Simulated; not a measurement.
The system is CrN.

```xyz
2
Lattice="0.0000 2.1999 2.1999 2.1999 0.0000 2.1999 2.1999 2.1999 0.0000" Properties=species:S:1:pos:R:3 pbc="T T T"
Cr    3.2998    3.2998    3.2998
N     0.0000    0.0000    0.0000
```

The cell comes from a database or a generator and needn't be the stable form of this composition.

Base run:

| Quantity | Value |
| --- | --- |
| Program | unnamed code |
| Functional | LDA |
| Potentials or basis | built-in PAW |
| Cutoff | 420 eV (not typed: the program's choice for these potentials) |
| k mesh | 10 × 10 × 10 |
| Occupations | gaussian, width 0.1 eV |
| Spin | collinear spin, ferromagnetic start |
| Starting moments | [3.0, 0.0] μB |

Its results: band gap on the k mesh none (metal or under the smearing width); net moment 1.67 μB per cell; site moments Cr +1.41; N -0.08 μB.

Q: The run is repeated on the same cell with these changes: occupations from gaussian, width 0.1 eV to tetrahedron; hubbard terms from none to Cr d U = 1.5 eV; hubbard projectors from none to ortho-atomic (the default). What comes out?

A: Band gap on the k mesh none (metal or under the smearing width); net moment 2.14 μB per cell; site moments Cr +1.79; N -0.13 μB.

Caveats: a cell with one magnetic atom can't hold antiferromagnetic order, which such compounds often take; the magnetic or orbital state may not be the lowest (some runs).

Cost: of two timed runs behind this (inputs of 2 atoms), the shorter took 2.3 s of wall time and the longer 7.8 s, on 2 threads of Arm Neoverse V2. Among them: LDA single point, 2.3 s. Launch command: `dft run input.yaml --threads 2 --pin off --max-ram 5632MiB --backend cpu --events-out ev --progress --plain --runs-dir out`. The hosts were shared, and the program was a development build.
